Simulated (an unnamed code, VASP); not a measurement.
One calculation of TaS2, two programs

File run.py:

```python
from ase.calculators.vasp import Vasp
from ase.dft.bandgap import bandgap
from ase.io import read

atoms = read('TaS2.xyz')
calc = Vasp(
    directory='calc',
    xc='pbesol',
    pp='PBE',
    setups='minimal',
    prec='Accurate',
    encut=500,
    ediff=1e-07,
    ismear=0,
    sigma=0.05,
    lreal=False,
    lasph=True,
    nelm=100,
    algo='Normal',
    isif=2,
    lwave=False,
    lcharg=False,
    kpts=[9, 9, 5],
    gamma=True,
    nbands=16,
)
atoms.calc = calc

print('energy (eV):', atoms.get_potential_energy())
print('free energy (eV):', atoms.get_potential_energy(force_consistent=True))
print('forces (eV/A):')
print(atoms.get_forces())
print('stress (eV/A^3, Voigt):', atoms.get_stress())
print('Fermi level (eV):', calc.get_fermi_level())
gap, top, bottom = bandgap(calc)
print('band gap (eV):', gap, 'from (spin, k, band)', top, 'to', bottom)
```

File TaS2.xyz:

```xyz
3
Lattice="3.3500000000 0.0000000000 0.0000000000 -1.6750000000 2.9011851027 0.0000000000 0.0000000000 0.0000000000 5.8600000000" Properties=species:S:1:pos:R:3 pbc="T T T"
Ta     0.0000000000      0.0000000000      0.0000000000
S      1.6750000002      0.9670617008      4.3950000000
S     -0.0000000002      1.9341234019      1.4650000000
```

input.yaml

```yaml
crystal:
  lattice:
    - [3.35, 0.0, 0.0]
    - [-1.675, 2.9011851027, 0.0]
    - [0.0, 0.0, 5.86]
  atoms:
    - { symbol: Ta, position: [0.0, 0.0, 0.0] }
    - { symbol: S, position: [0.6666666667, 0.3333333333, 0.75] }
    - { symbol: S, position: [0.3333333333, 0.6666666667, 0.25] }
hamiltonian:
  xc: pbesol
  pseudopotentials: { kind: paw }
kpoints:
  mp_grid: { grid: [9, 9, 5] }
scf:
  occupations: { method: gaussian, width: 0.05 }
output:
  forces: true
  stress: true
  eigenvalues: true
  write_density: true
  write_potential: true
  elf: true
  volumetric_format: npy
```

Alike in both runs: task single point; functional PBEsol; k mesh 9 × 9 × 5; occupations gaussian, width 0.05 eV; no spin polarisation.

```csv
,VASP,unnamed code
version,VASP 6.6.1,unnamed code
potentials or method,"VASP PAW PBE potentials, release 64 (Ta, S)",unnamed-code PAW
plane-wave cutoff (eV),500,420
valence electrons in the cell,17,25
```

|  | VASP | unnamed code | unnamed code less VASP |
| --- | --- | --- | --- |
| gap on the k mesh at the Fermi level (eV) | none | none | - |
| pressure (GPa) | 4.4 | 4.4 | -0.01 |
| largest component of the traceless stress (GPa) | 3.92 | 3.72 | -0.196 |
| rms of the force components (eV/Å) | 0.486 | 0.472 | -0.0138 |

Atom by atom the forces differ by 0.014 eV/Å (rms over components). A gap of «none» marks a metal or a gap that the smearing closes. With one functional, cell and mesh, what is left measures potentials, basis and numerics. The two sets of potentials don't hold the same shells in valence.

Caveats: this functional lacks dispersion, which binds the layers, so the pressure and a relaxed spacing across them are unreliable; the PAW data sets were made with another functional, which shifts forces and pressure a little (VASP); the PAW data sets come from PBE, with cores solved anew for the run's functional, which leaves a small shift of forces and pressure (unnamed code); forces of over 1 eV/Å show positions far from the minimum, so gaps and moduli don't describe the material at rest (unnamed code). The runs have no spin-orbit coupling, so splittings on Ta are missing.

Cost of the runs:

|  | VASP | unnamed code |
| --- | --- | --- |
| wall time | not given | 2.2 s |
| run on | 1 core | 2 threads |
| processor | Intel Xeon 6975P-C (Granite Rapids) | Intel Xeon at 2.7 GHz |
| launch command | `python run.py` | `dft run input.yaml --threads 2 --pin off --max-ram 5632MiB --backend cpu --events-out ev --progress --plain --runs-dir out` |

Each time is that of a single run on a host shared with other jobs, which can slow it. A run may also have computed things that aren't shown. The unnamed code was a development build. These times show the scale of the cost.
